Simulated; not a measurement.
## Infrared modes and screening in CaO2 (I4/mmm)

Perturbation theory with PBEsol on the PBEsol cell, ground state and force constants on a 10×10×10 mesh. Calculated for a static, non-magnetic cell.

It is tetragonal, I4/mmm (No. 139); conventional cell a = 3.247 Å, c = 6.756 Å, 11.87 Å³ an atom. Ca is surrounded by 10 O at 2.41–2.63 Å; O is surrounded by 1 O at 1.49 Å and 5 Ca at 2.41–2.63 Å.

```
Ca O
1.0
    -1.62338    1.62338    3.37818
     1.62338   -1.62338    3.37818
     1.62338    1.62338   -3.37818
Ca O
1 2
Cartesian
  0.0000 0.0000 3.3782
  0.0000 0.0000 6.0118
  0.0000 0.0000 0.7445
```

Optical modes without the longitudinal term (negative means imaginary):
```tsv
ω (cm⁻¹)	degeneracy	IR intensity, summed over the level ((D/Å)²/amu)
-95	2	0.00
112	1	7.11
253	2	18.97
915	1	0.00
```

One optical level at Γ is imaginary (95i cm⁻¹, printed negative), so this structure is unstable at this level. Of the real levels 2 are infrared active, the strongest at 253 cm⁻¹.

The electronic dielectric tensor ε∞ is 3.44 along x and y, 3.55 along z. Born charges, averaged over directions: Ca +2.58, O -1.29 e.

For comparison, on the r2SCAN cell the mean ε∞ is 3.20 with r2SCAN (ground state on 10×10×10; least gap 3.62 eV), 3.43 with PBE (ground state on 10×10×10; least gap 3.01 eV).

Timing: 8 timed runs behind this took 1.9 to 83 s of wall time each (median 19 s), on 2 threads of Arm Neoverse V2. Of these: PBE band structure (3 atoms), 1.9 s; PBEsol relaxation (3 atoms), 13 s; PBE relaxation (3 atoms), 15 s; PBEsol phonon run, 64 s. The times give a sense of scale, and aren't a controlled comparison. The hosts were shared, and the program was a development build.
